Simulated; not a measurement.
Crystal: MnIr.

```
Ir Mn
1.0
     1.32460    0.76476    4.23986
    -1.32460    0.76476    4.23986
     0.00000   -1.52951    4.23986
Ir Mn
1 1
Direct
  0.00000 0.00000 0.00000
  0.50000 0.50000 0.50000
```

The cell comes from a database or a generator and needn't be the stable form of this composition.

Base run:

* Program: an electronic-structure code
* Functional: PBEsol
* Potentials or basis: built-in PAW
* Cutoff: 420 eV (not typed: the program's choice for these potentials)
* k mesh: 12 × 12 × 12
* Occupations: fermi-dirac, width 0.05 eV
* Spin: collinear spin, ferrimagnetic start
* Starting moments: [0.6, -2.0] μB

Its results: band gap on the k mesh none (metal or under the smearing width); pressure -7.8 GPa.

Task: The run is repeated on the same cell with these changes: spin from collinear spin, ferrimagnetic start to no spin polarisation. What comes out?

Result: Band gap on the k mesh none (metal or under the smearing width); pressure -11.9 GPa.

Caveats: the PAW data sets come from PBE, with cores solved anew for the run's functional, which leaves a small shift of forces and pressure.

Run times: of two timed runs behind this (PBEsol single point; inputs of 2 atoms), the shorter took 9.6 s of wall time and the longer 48 s, on 2 threads of Intel Xeon at 2.5 GHz (Skylake/Cascade Lake). The hosts were shared with other jobs. The program was a development build.
